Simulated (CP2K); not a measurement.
**SnAs in CP2K: convergence with cutoff ry**

The system is SnAs.

```
CELL_PARAMETERS angstrom
4.01707 0.00000 0.00000
2.00854 3.47889 0.00000
2.00854 1.15963 3.27993
ATOMIC_POSITIONS crystal
Sn 0.00270 0.00580 0.99736
As 0.51271 0.48852 0.49351
```

The cell isn't the ideal one: atoms moved at random, drawn with an rms of 0.05 Å.

```yaml
Program: CP2K 2026.2
Task: single point
Functional: PBEsol
Potentials_or_basis: POTENTIAL_UZH Sn GTH-PBE-q4, As GTH-PBE-q5; TZVP-MOLOPT-PBE-GTH basis
Density_cutoff: 1225 eV
k_mesh: 6 × 6 × 6
Occupations: fermi-dirac, width 0.05 eV
Spin: no spin polarisation
```

These are the settings of the first run; the series varies cutoff ry, with any setting tied to it.

Hardware: 1 thread of Arm Neoverse N1 (shared host).

```csv
cutoff ry,"energy less the tightest run, at zero smearing (meV/atom)",SCF cycles,CPU time (s),peak memory (GiB)
90 Ry,0.01,13,25,0.18
140 Ry,0.00,13,23,0.19
190 Ry,0.00,11,21,0.2
250 Ry,0.00,13,26,0.21
320 Ry,0.00,11,23,0.23
380 Ry,0.00,11,21,0.24
450 Ry,0.00,11,23,0.27
560 Ry,0.00,11,25,0.3
720 Ry,0.00,11,34,0.4
```

Against the tightest run, the energy stays within 1 meV/atom from 90 Ry on. The tightest run that finished is the yardstick and may itself not be fully converged.
